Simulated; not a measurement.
**K on a Zn site in ZnS**

All numbers are calculated (PBEsol, collinear spin where a state has unpaired electrons to hold, no spin-orbit coupling; PAW set soft_2, 420 eV, k-mesh 2×2×2 shifted by half a step), not measured.

The relaxed host crystal (Kohn–Sham gap 2.09 eV over the whole zone):

```
CELL_PARAMETERS angstrom
0.00000 2.67807 2.67807
2.67807 0.00000 2.67807
2.67807 2.67807 0.00000
ATOMIC_POSITIONS crystal
Zn 0.00000 0.00000 0.00000
S 0.25000 0.25000 0.25000
```

Supercell of 32 atoms, rows of the matrix [[1,1,-3],[1,1,1],[1,-3,1]] times the cell vectors; K on a Zn site at (0.000, 0.000, 0.000) in fractions of the cell above. Atoms are relaxed at the host's cell; charged cells sit in a uniform background.

Q: How does the lattice relax around the defect, and where do the electrons go?

A: Distances from the K atom (Å), by shell of the perfect crystal:

| shell | perfect crystal | charge 0 | charge -1 |
| --- | --- | --- | --- |
| 4 S | 2.32 | 2.78 | 2.75 |

| charge | moment of the cell (μB) | moment on K (μB) | gap of the cell on the mesh (eV) | carriers |
| --- | --- | --- | --- | --- |
| 0 | 1.00 | 0.02 | 0.00 | in a band of the host or near its edge |
| -1 | 0.00 | 0.00 | 3.39 | none in the bands |

On this mesh the host's own supercell has a gap of 3.74 eV.

Q: What do these numbers say about the valence and the carriers?

A: At charge 0 a carrier lies in a band of the host or at its edge (levels aligned by the semicore states), so it isn't shown to be bound to the defect (semilocal functionals spread carriers too far and can miss a bound one), and no level is taken from that state.

No formation energy is given for the neutral state, since the neutral cell holds a carrier in a band.

No transition between neighbouring charges can be given. Lowest charge for a Fermi level at mid gap: -1, at the conduction band bottom: -1 (among the charges 0, -1). With the Fermi level at the valence band top the state -1 costs 2.64 eV, and 1.60 eV with the Fermi level at mid gap, which lies 1.04 eV above the valence band top; atoms are taken from and to the elements' standard states.

Relaxed cell at charge -1:

```
ZnS K_Zn charge -1
1.0
    -5.3561   -5.3561    5.3561
     5.3561    5.3561    5.3561
    -5.3561    5.3561   -5.3561
K Zn S
1 15 16
Direct
  0.2500 0.5000 0.2500
  0.5044 0.5000 0.9960
  0.2500 0.7544 0.9960
  0.7500 0.5000 0.7500
  0.5040 0.7540 0.7584
  0.2500 0.0000 0.7500
  0.9960 0.5000 0.5044
  0.7584 0.7540 0.5040
  0.5040 0.0084 0.5040
  0.2500 0.2460 0.5044
  0.9960 0.7544 0.2500
  0.7500 0.0000 0.2500
  0.5044 0.2460 0.2500
  0.9956 0.9916 0.9956
  0.7416 0.2456 0.9956
  0.9956 0.2456 0.7416
  0.9535 0.2035 0.9535
  0.2500 0.2477 0.7542
  0.9977 0.5000 0.7542
  0.5023 0.2565 0.5023
  0.2500 0.5000 0.5465
  0.0065 0.7523 0.5023
  0.7542 0.2477 0.2500
  0.5465 0.5000 0.2500
  0.2500 0.7965 0.2500
  0.9977 0.0042 0.2500
  0.7542 0.5000 0.9977
  0.5023 0.7523 0.0065
  0.2500 0.0042 0.9977
  0.7458 0.7435 0.7458
  0.4935 0.9958 0.7458
  0.7458 0.9958 0.4935
```

Caveats: semilocal functionals make gaps too small, which shifts levels too; small supercell, so energies and levels can be off by tenths of an eV; the atoms kept the symmetry of the start, so a distorted state could lie lower; the program doubts the potential alignment, as is usual in cells this small.

Run times: 6 of the runs behind this needed 0.96 to 70 s of wall time each (median 5.6 s), on 8 threads of Arm Neoverse V1. Of these: PBEsol cell relaxation (2 atoms), 1.8 s; PBEsol single point (32 atoms), 5.4 s; PBEsol phonon run, 5.8 s; PBEsol relaxation (2 runs, 32 atoms), 21 to 70 s each. Launch command: `dft run input.yaml --threads 8 --pin off --max-ram 16384MiB --backend cpu --events-out ev --progress --plain --runs-dir out`. The times give a sense of scale, and aren't a controlled comparison. The machines were shared, and the program was a development build.
